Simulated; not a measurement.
# ScPt3 (Pm-3m): equation of state

Aim: energy against volume of ScPt3 in PBE, for its equilibrium volume and stiffness.

Everything below comes from runs of the program. Logs are shortened: lines on timing, memory, paths and dates and some standing lists are left out, and cuts for length are marked.

## (1) The structure

The structure is cubic, space group Pm-3m (No. 221). The conventional cell has a = 3.958 Å, b = 3.958 Å, c = 3.958 Å, α = 90.00°, β = 90.00°, γ = 90.00°. Pt (site symmetry 4/mmm) is surrounded by 8 Pt at 2.80 Å and 4 Sc at 2.80 Å. Sc (site symmetry m-3m) has 12 Pt at 2.80 Å as nearest neighbours.

## (2) Single point, PBE, 14.57 Å³/atom (volume scaled by 0.94)

File input.yaml:

```yaml
crystal:
  lattice:
    - [3.8772018183, 0.0, 0.0]
    - [0.0, 3.8772018183, 0.0]
    - [0.0, 0.0, 3.8772018183]
  atoms:
    - { symbol: Pt, position: [0.5, 0.5, 0.0] }
    - { symbol: Pt, position: [0.5, 0.0, 0.5] }
    - { symbol: Pt, position: [0.0, 0.5, 0.5] }
    - { symbol: Sc, position: [0.0, 0.0, 0.0] }
hamiltonian:
  xc: pbe
  pseudopotentials: { kind: paw }
kpoints:
  mp_grid: { grid: [7, 7, 7] }
scf:
  occupations: { method: fermi_dirac, width: 0.05 }
output:
  forces: true
  stress: true
  eigenvalues: true
```

Potentials or basis: built-in PAW.

On the command line:

```bash
$ dft run input.yaml --threads 2 --pin off --max-ram 5120MiB --backend cpu --events-out ev --progress --plain --runs-dir out
```

The program printed:

```text
Warning: RAYON_NUM_THREADS=2 ignored (pool sized by the plan → 2); use --threads N
Engine: dft, aarch64-unknown-linux-gnu
Pseudopotentials: kind: paw
Pseudopotential: Pt, paw, valence charge 18, recommended cutoff 420 eV (normal), Pt.paw
Pseudopotential: Sc, paw, valence charge 11, recommended cutoff 420 eV (normal), Sc.paw
Functional definition: PBE
  parameter kappa = 0.804
  parameter beta = 0.06672455060314922
  exchange = pbe_x(kappa = kappa, mu = beta*pi^2/3)
  correlation = pbe_c(beta = beta)
Crystal: 4 atoms, lattice volume = 58.285 Å³
Basis set: ecut = 420 eV, 1141 PW (Γ), exchange–correlation on 54×54×54 points (8 copies of the dense FFT grid, shifted against one another)
Bands: 39, of which v1, the nominal top of the filled ones, is band 33 counted from 1 (32 counted from 0)
Symmetry: 48 space group operations
Space group: Pm-3m (ITA 221), of the structure as read, at distance tolerance 3.9e-5 Å
k-points: 20 of 343
Non-local potential: Pt, projectors of the file, l = 0: 3, l = 1: 2, l = 2: 2, l = 3: 1
Non-local potential: Sc, projectors of the file, l = 0: 3, l = 1: 2, l = 2: 3, l = 3: 1
PAW form: soft (Blöchl's): semilocal exchange-correlation on the pseudo side does not see the compensation charge
PAW one-centre angular grid: Pt, 590 points (default); XC on 64 Gauss nodes
PAW one-centre angular grid: Sc, 590 points (default); XC on 64 Gauss nodes
Initial density: superposition of atomic densities (neutral atoms: chi_scale 0, normalization atom), corrected by the library's trained network
Initial wavefunctions: pseudopotential atomic-orbital guess
Functional: x = pbe(κ = 0.804, μ = 0.2195149727645171), c = pbe(β = 0.06672455060314922)
SCF iter   1: F=—  HF=-39708.624663 eV  |F-HF|=—  |Δ(HF+E_count)|=         —  Δρ=5.82e-3  dr2=3.13e-2  ethr=1.77e-3  ⟨swp⟩=5.5  Hψ=2475  notcnv=0
preconditioner: auto → Kerker (q_TF=auto, 2.778 Å⁻¹)  [metal: Δε(μ)=0.065 eV  Ē_g=10.444 eV  σ=0.050 eV  W_gap=0.31  n_scr=18 (ndim 8)  ℏωp=30.4 eV  f_vac=0.000  D(μ)=2.72/eV (n_scr^D=26)]
SCF iter   2: F=—  HF=-39708.622611 eV  |F-HF|=—  |Δ(HF+E_count)|=   2.05e-3  Δρ=2.23e-3  dr2=3.04e-3  ethr=4.81e-5  ⟨swp⟩=2.0  Hψ=1213  notcnv=0  defer=25
SCF iter   3: F=—  HF=-39708.622388 eV  |F-HF|=—  |Δ(HF+E_count)|=   2.23e-4  Δρ=9.58e-4  dr2=5.15e-4  ethr=4.68e-6  ⟨swp⟩=1.8  Hψ=841  notcnv=0  defer=25
SCF iter   4: F=—  HF=-39708.622323 eV  |F-HF|=—  |Δ(HF+E_count)|=   6.49e-5  Δρ=1.71e-4  dr2=2.54e-5  ethr=7.92e-7  ⟨swp⟩=2.0  Hψ=1064  notcnv=0  defer=25
SCF iter   5: F=—  HF=-39708.622239 eV  |F-HF|=—  |Δ(HF+E_count)|=   8.47e-5  Δρ=5.78e-5  dr2=2.80e-6  ethr=3.90e-8  ⟨swp⟩=2.1  Hψ=1098  notcnv=0  defer=25
SCF iter   6: F=-39708.622238 eV  HF=-39708.622238 eV  |F-HF|=1.57e-8  |Δ(HF+E_count)|=   4.24e-7  Δρ=1.16e-5  dr2=7.18e-8  ethr=1.54e-10  ⟨swp⟩=6.3  Hψ=3133  notcnv=0
SCF 1 converged in 6 iterations: F = -39708.622238 eV  dr2 = 7.18e-8
SCF converged after 6 iterations
Free energy (F): -39708.622238 eV
Harris-Foulkes:  -39708.622238 eV  (|F-HF|=1.57e-8)
Internal energy: -39708.600191 eV  (E = F + TS)
E sigma→0 (E₀):  -39708.611214 eV
Entropy (-TS):   -0.022048 eV (-5.512 meV/atom)
Fermi energy:    22.448642 eV
--- Per-component energies (eV) ---
  E_band       = -466.445064
  E_kinetic    = 2190.691423
  E_local      = -5126.285646  (includes V_loc(G=0)·N_el)
  E_nonlocal   = 678.054997
  E_hartree    = 1911.646557
  E_xc         = -898.202894
  E_vxc        = -1049.164389  (∫ρ·V_xc dr)
  E_paw        = -29317.801374  (= ΣΔE_a)
  E_vpaw       = -983.027021  (= ΣTr[D̂ρ^β])
  E_aug_tail   = 0.000563  (compensation charges beyond the density's cutoff)
  E_ewald      = -9146.703817
  E_smearing   = -0.022048  (= −TS)
  E_closure    = 0.000000  (closes the sum)
  Σ components = -39708.622238   (vs F -39708.622238, Δ=0.00e0)
--- Forces (eV/Å), atoms counted from 1 ---
  atom   1  Pt     0.00000000     0.00000000    -0.00000000
  atom   2  Pt     0.00000000    -0.00000000     0.00000000
  atom   3  Pt     0.00000000     0.00000000     0.00000000
  atom   4  Sc     0.00000000     0.00000000     0.00000000
  max |Σ_I F_I| component: 8.15e-29 eV/Å
--- Stress (GPa, compression-positive) ---
       24.741510       0.000000       0.000000
       -0.000000      24.741510      -0.000000
        0.000000       0.000000      24.741510
  P = ⅓ Tr σ = 24.7415 GPa (247.415 kbar)
--- Band table (eV; the first three rows and the last of 20) ---
  k-point 0: bands = ["-76.0944", "-76.0549", "-76.0549", "-30.5066", "-30.5066", "-30.5066", "-30.2715", "-30.2715", "-30.2715", "-30.1441", "-30.1441", "-30.1441", "-26.2771", "-4.9683", "-4.9683", "-4.9683", "12.8424", "15.5561", "15.8735", "15.8735", "16.1290", "16.1290", "16.1290", "19.4555", "19.4555", "19.4555", "21.3493", "21.3493", "22.5159", "23.0603", "23.0603", "23.0603", "25.0030", "25.0030", "25.0030", "26.0993", "26.0993", "27.2600", "27.2600"]
  k-point 1: bands = ["-76.0927", "-76.0566", "-76.0548", "-30.4966", "-30.4966", "-30.4904", "-30.2744", "-30.2744", "-30.2722", "-30.1639", "-30.1515", "-30.1515", "-26.2742", "-4.9843", "-4.9711", "-4.9711", "13.1225", "15.7339", "15.9894", "16.1067", "16.2249", "16.3086", "16.3086", "19.2944", "19.5299", "19.5299", "21.1089", "21.3707", "22.0940", "22.0940", "22.2592", "23.0610", "23.5931", "25.2795", "25.2795", "25.9662", "26.2325", "27.2370", "27.7258"]
  k-point 2: bands = ["-76.0880", "-76.0613", "-76.0548", "-30.4709", "-30.4709", "-30.4440", "-30.2840", "-30.2840", "-30.2740", "-30.2182", "-30.1681", "-30.1681", "-26.2677", "-5.0200", "-4.9773", "-4.9773", "13.8990", "16.1808", "16.2680", "16.4810", "16.7471", "16.8353", "16.8353", "18.8950", "19.6067", "19.6067", "20.4758", "20.7328", "20.7328", "21.2715", "21.4121", "21.6763", "23.0627", "24.8540", "24.8540", "25.6567", "25.9004", "27.1908", "29.2653"]
  k-point 19: bands = ["-76.0693", "-76.0673", "-76.0673", "-30.6190", "-30.4529", "-30.4505", "-30.4505", "-30.1830", "-30.1830", "-30.1522", "-30.1521", "-30.1521", "-26.2688", "-5.0067", "-5.0014", "-5.0014", "15.4138", "15.5910", "15.5910", "16.2931", "18.3367", "18.3367", "18.5430", "19.1349", "19.4658", "19.4658", "20.0851", "20.0851", "21.2168", "21.5182", "21.5182", "22.5776", "22.6093", "23.7118", "23.7118", "25.3235", "25.3235", "25.9918", "26.8192"]
```

Wall time 1.2 s (2 threads of Arm Neoverse V1, shared host); peak memory 0.34 GiB.

Results:

```
Free energy            : -39708.6222 eV
Pressure               : 24.7 GPa
Band gap on the k mesh : none (metal or under the smearing width)
```

## (3) Single point, PBE, 14.88 Å³/atom (volume scaled by 0.96)

Edit input.yaml of step 2 so:

```diff
@@ -2,5 +2,5 @@
   lattice:
-    - [3.8772018183, 0.0, 0.0]
-    - [0.0, 3.8772018183, 0.0]
-    - [0.0, 0.0, 3.8772018183]
+    - [3.9045069561, 0.0, 0.0]
+    - [0.0, 3.9045069561, 0.0]
+    - [0.0, 0.0, 3.9045069561]
   atoms:
@@ -21 +21,5 @@
   eigenvalues: true
+  write_density: true
+  write_potential: true
+  elf: true
+  volumetric_format: npy
```

Potentials or basis: built-in PAW.

On the command line:

```bash
$ dft run input.yaml --threads 2 --pin off --max-ram 5120MiB --backend cpu --events-out ev --progress --plain --runs-dir out
```

The program printed:

```text
Warning: RAYON_NUM_THREADS=2 ignored (pool sized by the plan → 2); use --threads N
Engine: dft, aarch64-unknown-linux-gnu
Pseudopotentials: kind: paw
Pseudopotential: Pt, paw, valence charge 18, recommended cutoff 420 eV (normal), Pt.paw
Pseudopotential: Sc, paw, valence charge 11, recommended cutoff 420 eV (normal), Sc.paw
Functional definition: PBE
  parameter kappa = 0.804
  parameter beta = 0.06672455060314922
  exchange = pbe_x(kappa = kappa, mu = beta*pi^2/3)
  correlation = pbe_c(beta = beta)
Crystal: 4 atoms, lattice volume = 59.525 Å³
Basis set: ecut = 420 eV, 1189 PW (Γ), exchange–correlation on 54×54×54 points (8 copies of the dense FFT grid, shifted against one another)
Bands: 39, of which v1, the nominal top of the filled ones, is band 33 counted from 1 (32 counted from 0)
Symmetry: 48 space group operations
Space group: Pm-3m (ITA 221), of the structure as read, at distance tolerance 3.9e-5 Å
k-points: 20 of 343
Non-local potential: Pt, projectors of the file, l = 0: 3, l = 1: 2, l = 2: 2, l = 3: 1
Non-local potential: Sc, projectors of the file, l = 0: 3, l = 1: 2, l = 2: 3, l = 3: 1
PAW form: soft (Blöchl's): semilocal exchange-correlation on the pseudo side does not see the compensation charge
PAW one-centre angular grid: Pt, 590 points (default); XC on 64 Gauss nodes
PAW one-centre angular grid: Sc, 590 points (default); XC on 64 Gauss nodes
Initial density: superposition of atomic densities (neutral atoms: chi_scale 0, normalization atom), corrected by the library's trained network
Initial wavefunctions: pseudopotential atomic-orbital guess
Functional: x = pbe(κ = 0.804, μ = 0.2195149727645171), c = pbe(β = 0.06672455060314922)
SCF iter   1: F=—  HF=-39708.791083 eV  |F-HF|=—  |Δ(HF+E_count)|=         —  Δρ=5.77e-3  dr2=3.28e-2  ethr=1.77e-3  ⟨swp⟩=5.5  Hψ=2494  notcnv=0
preconditioner: auto → Kerker (q_TF=auto, 2.769 Å⁻¹)  [metal: Δε(μ)=0.067 eV  Ē_g=10.303 eV  σ=0.050 eV  W_gap=0.32  n_scr=18 (ndim 8)  ℏωp=30.1 eV  f_vac=0.000  D(μ)=2.77/eV (n_scr^D=26)]
SCF iter   2: F=—  HF=-39708.788866 eV  |F-HF|=—  |Δ(HF+E_count)|=   2.22e-3  Δρ=2.16e-3  dr2=3.05e-3  ethr=5.04e-5  ⟨swp⟩=2.0  Hψ=1220  notcnv=0  defer=25
SCF iter   3: F=—  HF=-39708.788673 eV  |F-HF|=—  |Δ(HF+E_count)|=   1.94e-4  Δρ=9.61e-4  dr2=5.57e-4  ethr=4.70e-6  ⟨swp⟩=1.7  Hψ=814  notcnv=0  defer=25
SCF iter   4: F=—  HF=-39708.788594 eV  |F-HF|=—  |Δ(HF+E_count)|=   7.87e-5  Δρ=1.76e-4  dr2=2.91e-5  ethr=8.57e-7  ⟨swp⟩=2.0  Hψ=1064  notcnv=0  defer=25
SCF iter   5: F=—  HF=-39708.788534 eV  |F-HF|=—  |Δ(HF+E_count)|=   6.01e-5  Δρ=5.96e-5  dr2=2.89e-6  ethr=4.47e-8  ⟨swp⟩=2.0  Hψ=1108  notcnv=0  defer=25
SCF iter   6: F=-39708.788534 eV  HF=-39708.788534 eV  |F-HF|=1.83e-8  |Δ(HF+E_count)|=   4.03e-7  Δρ=1.26e-5  dr2=8.60e-8  ethr=1.54e-10  ⟨swp⟩=9.3  Hψ=4922  notcnv=0
SCF 1 converged in 6 iterations: F = -39708.788534 eV  dr2 = 8.60e-8
SCF converged after 6 iterations
Free energy (F): -39708.788534 eV
Harris-Foulkes:  -39708.788534 eV  (|F-HF|=1.83e-8)
Internal energy: -39708.765404 eV  (E = F + TS)
E sigma→0 (E₀):  -39708.776969 eV
Entropy (-TS):   -0.023130 eV (-5.782 meV/atom)
Fermi energy:    21.854963 eV
--- Per-component energies (eV) ---
  E_band       = -499.684855
  E_kinetic    = 2187.397649
  E_local      = -5218.742981  (includes V_loc(G=0)·N_el)
  E_nonlocal   = 677.867570
  E_hartree    = 1941.923230
  E_xc         = -897.023240
  E_vxc        = -1047.559486  (∫ρ·V_xc dr)
  E_paw        = -29317.449451  (= ΣΔE_a)
  E_vpaw       = -982.484542  (= ΣTr[D̂ρ^β])
  E_aug_tail   = 0.000578  (compensation charges beyond the density's cutoff)
  E_ewald      = -9082.738760
  E_smearing   = -0.023130  (= −TS)
  E_closure    = -0.000000  (closes the sum)
  Σ components = -39708.788534   (vs F -39708.788534, Δ=0.00e0)
--- Forces (eV/Å), atoms counted from 1 ---
  atom   1  Pt     0.00000000     0.00000000     0.00000000
  atom   2  Pt     0.00000000    -0.00000000     0.00000000
  atom   3  Pt     0.00000000    -0.00000000     0.00000000
  atom   4  Sc     0.00000000     0.00000000    -0.00000000
  max |Σ_I F_I| component: 1.27e-28 eV/Å
--- Stress (GPa, compression-positive) ---
       18.350562       0.000000       0.000000
        0.000000      18.350562       0.000000
        0.000000       0.000000      18.350562
  P = ⅓ Tr σ = 18.3506 GPa (183.506 kbar)
--- Band table (eV; the first three rows and the last of 20) ---
  k-point 0: bands = ["-76.6092", "-76.5735", "-76.5735", "-31.0029", "-31.0029", "-31.0029", "-30.7847", "-30.7847", "-30.7847", "-30.6675", "-30.6675", "-30.6675", "-26.9202", "-5.5995", "-5.5995", "-5.5995", "12.4434", "15.1724", "15.4810", "15.4810", "15.7373", "15.7373", "15.7373", "18.9597", "18.9597", "18.9597", "20.7900", "20.7900", "21.9136", "22.4405", "22.4405", "22.4405", "24.3930", "24.3930", "24.3930", "25.4344", "25.4344", "26.5709", "26.5709"]
  k-point 1: bands = ["-76.6076", "-76.5751", "-76.5735", "-30.9936", "-30.9936", "-30.9878", "-30.7874", "-30.7874", "-30.7854", "-30.6858", "-30.6743", "-30.6743", "-26.9176", "-5.6138", "-5.6020", "-5.6020", "12.7176", "15.3443", "15.5908", "15.7084", "15.8307", "15.9105", "15.9105", "18.8046", "19.0300", "19.0300", "20.5589", "20.8105", "21.5151", "21.5151", "21.6675", "22.4412", "22.9937", "24.6475", "24.6475", "25.3083", "25.5779", "26.5488", "27.0364"]
  k-point 2: bands = ["-76.6034", "-76.5793", "-76.5735", "-30.9698", "-30.9698", "-30.9447", "-30.7962", "-30.7962", "-30.7869", "-30.7358", "-30.6897", "-30.6897", "-26.9119", "-5.6458", "-5.6074", "-5.6074", "13.4797", "15.7698", "15.8562", "16.0803", "16.3331", "16.4184", "16.4184", "18.4195", "19.0993", "19.0993", "19.9477", "20.1998", "20.1998", "20.7150", "20.8523", "21.1071", "22.4429", "24.2374", "24.2374", "25.0131", "25.2652", "26.5042", "28.5502"]
  k-point 19: bands = ["-76.5865", "-76.5847", "-76.5847", "-31.1074", "-30.9520", "-30.9498", "-30.9498", "-30.7046", "-30.7046", "-30.6744", "-30.6744", "-30.6743", "-26.9127", "-5.6345", "-5.6298", "-5.6298", "15.0170", "15.1920", "15.1920", "15.8643", "17.8779", "17.8779", "18.0775", "18.6527", "18.9729", "18.9729", "19.5673", "19.5673", "20.6911", "20.9564", "20.9564", "21.9749", "22.0363", "23.0987", "23.0987", "24.6649", "24.6649", "25.3366", "26.1511"]
```

rho_z.tsv:

```text
# z_ang	rho[e/angstrom^3]
# format = dft-planar-average/11
# lattice	3.904506956	0.000000000	0.000000000
# lattice	0.000000000	3.904506956	0.000000000
# lattice	0.000000000	0.000000000	3.904506956
# sites	4
# site	78	1.952253478	1.952253478	0.000000000
# site	78	1.952253478	0.000000000	1.952253478
# site	78	0.000000000	1.952253478	1.952253478
# site	21	0.000000000	0.000000000	0.000000000
0.000000	1.683095e0
0.144611	1.596153e0
0.289223	1.360452e0
0.433834	1.042418e0
0.578445	7.331326e-1
0.723057	5.122396e-1
[... 19 lines left out ...]
3.615284	1.360452e0
3.759896	1.596153e0
```

v_z.tsv:

```text
# z_ang	v_es[eV]	v_tot[eV]
# format = dft-planar-average/11
# xc	pbe
# density_cutoff_ev	1680
# datasets	Pt=:simpson_from_first_knot:soft	Sc=:simpson_from_first_knot:soft
# lattice	3.904506956	0.000000000	0.000000000
# lattice	0.000000000	3.904506956	0.000000000
# lattice	0.000000000	0.000000000	3.904506956
# sites	4
# site	78	1.952253478	1.952253478	0.000000000
# site	78	1.952253478	0.000000000	1.952253478
# site	78	0.000000000	1.952253478	1.952253478
# site	21	0.000000000	0.000000000	0.000000000
0.000000	3.484124e0	-1.102586e1
0.144611	4.231907e0	-1.012481e1
0.289223	6.342708e0	-7.574155e0
0.433834	9.422869e0	-3.831169e0
0.578445	1.286873e1	3.734162e-1
0.723057	1.595182e1	4.138506e0
[... 19 lines left out ...]
3.615284	6.342708e0	-7.574155e0
3.759896	4.231907e0	-1.012481e1
```

Wall time 1.7 s (2 threads of Arm Neoverse V1, shared host); peak memory 0.35 GiB.

What came out:

| Property | Result |
| --- | --- |
| Free energy | -39708.7885 eV |
| Pressure | 18.4 GPa |
| Band gap on the k mesh | none (metal or under the smearing width) |

## (4) Single point, PBE, 15.19 Å³/atom (volume scaled by 0.98)

Edit input.yaml of step 3 so:

```diff
@@ -2,5 +2,5 @@
   lattice:
-    - [3.9045069561, 0.0, 0.0]
-    - [0.0, 3.9045069561, 0.0]
-    - [0.0, 0.0, 3.9045069561]
+    - [3.9314354412, 0.0, 0.0]
+    - [0.0, 3.9314354412, 0.0]
+    - [0.0, 0.0, 3.9314354412]
   atoms:
@@ -21,5 +21 @@
   eigenvalues: true
-  write_density: true
-  write_potential: true
-  elf: true
-  volumetric_format: npy
```

On the command line:

```bash
$ dft run input.yaml --threads 2 --pin off --max-ram 5120MiB --backend cpu --events-out ev --progress --plain --runs-dir out
```

Wall time 1.2 s (2 threads of Arm Neoverse V1, shared host); peak memory 0.35 GiB.

It converged, with:

```yaml
Free_energy: -39708.9082 eV
Pressure: 12.7 GPa
Band_gap_on_the_k_mesh: none (metal or under the smearing width)
```

## (5) Single point, PBE, 15.50 Å³/atom

Edit input.yaml of step 4 so:

```diff
@@ -2,5 +2,5 @@
   lattice:
-    - [3.9314354412, 0.0, 0.0]
-    - [0.0, 3.9314354412, 0.0]
-    - [0.0, 0.0, 3.9314354412]
+    - [3.958, 0.0, 0.0]
+    - [0.0, 3.958, 0.0]
+    - [0.0, 0.0, 3.958]
   atoms:
```

On the command line:

```bash
$ dft run input.yaml --threads 2 --pin off --max-ram 5120MiB --backend cpu --events-out ev --progress --plain --runs-dir out
```

Wall time 1.3 s (2 threads of Arm Neoverse V1, shared host); peak memory 0.35 GiB.

It converged, with:

| Item | Value |
| --- | --- |
| Free energy | -39708.9864 eV |
| Pressure | 7.6 GPa |
| Band gap on the k mesh | none (metal or under the smearing width) |

## (6) Single point, PBE, 15.81 Å³/atom (volume scaled by 1.02)

Edit input.yaml of step 5 so:

```diff
@@ -2,5 +2,5 @@
   lattice:
-    - [3.958, 0.0, 0.0]
-    - [0.0, 3.958, 0.0]
-    - [0.0, 0.0, 3.958]
+    - [3.9842126844, 0.0, 0.0]
+    - [0.0, 3.9842126844, 0.0]
+    - [0.0, 0.0, 3.9842126844]
   atoms:
```

Potentials or basis: built-in PAW.

On the command line:

```bash
$ dft run input.yaml --threads 2 --pin off --max-ram 5120MiB --backend cpu --events-out ev --progress --plain --runs-dir out
```

It took 1.4 s on 2 threads of Arm Neoverse V1, shared host; peak memory 0.35 GiB.

Results (log left out):

```yaml
Free_energy: -39709.0278 eV
Pressure: 3.2 GPa
Band_gap_on_the_k_mesh: none (metal or under the smearing width)
```

## (7) Single point, PBE, 16.12 Å³/atom (volume scaled by 1.04)

Edit input.yaml of step 6 so:

```diff
@@ -2,5 +2,5 @@
   lattice:
-    - [3.9842126844, 0.0, 0.0]
-    - [0.0, 3.9842126844, 0.0]
-    - [0.0, 0.0, 3.9842126844]
+    - [4.0100849203, 0.0, 0.0]
+    - [0.0, 4.0100849203, 0.0]
+    - [0.0, 0.0, 4.0100849203]
   atoms:
```

On the command line:

```bash
$ dft run input.yaml --threads 2 --pin off --max-ram 5120MiB --backend cpu --events-out ev --progress --plain --runs-dir out
```

Wall time 1.4 s (2 threads of Arm Neoverse V1, shared host); peak memory 0.35 GiB.

It converged, with:

* Free energy: -39709.0366 eV
* Pressure: -0.8 GPa
* Band gap on the k mesh: none (metal or under the smearing width)

## (8) Single point, PBE, 16.43 Å³/atom (volume scaled by 1.06)

Edit input.yaml of step 7 so:

```diff
@@ -2,5 +2,5 @@
   lattice:
-    - [4.0100849203, 0.0, 0.0]
-    - [0.0, 4.0100849203, 0.0]
-    - [0.0, 0.0, 4.0100849203]
+    - [4.0356275511, 0.0, 0.0]
+    - [0.0, 4.0356275511, 0.0]
+    - [0.0, 0.0, 4.0356275511]
   atoms:
@@ -21 +21,5 @@
   eigenvalues: true
+  write_density: true
+  write_potential: true
+  elf: true
+  volumetric_format: npy
```

On the command line:

```bash
$ dft run input.yaml --threads 2 --pin off --max-ram 5120MiB --backend cpu --events-out ev --progress --plain --runs-dir out
```

Run time: 1.9 s. Hardware: 2 threads of Arm Neoverse V1, shared host; peak memory 0.36 GiB.

The run converged. Its results:

```yaml
Free_energy: -39709.0164 eV
Pressure: -4.3 GPa
Band_gap_on_the_k_mesh: none (metal or under the smearing width)
```

## (9) Equation of state, PBE

Potentials or basis: built-in PAW.

This step only gathers the single runs of the series.

What came out:

```yaml
Equilibrium_volume: 16.05 Å³/atom
Bulk_modulus: 199 GPa
Pressure_derivative_of_the_bulk_modulus: 5.1
```

Energy against volume, from the lowest point:
```csv
volume (Å³/atom),energy (meV/atom)
14.571,103.58
14.881,62.01
15.191,32.10
15.501,12.54
15.811,2.19
16.121,0.00
16.431,5.05
```
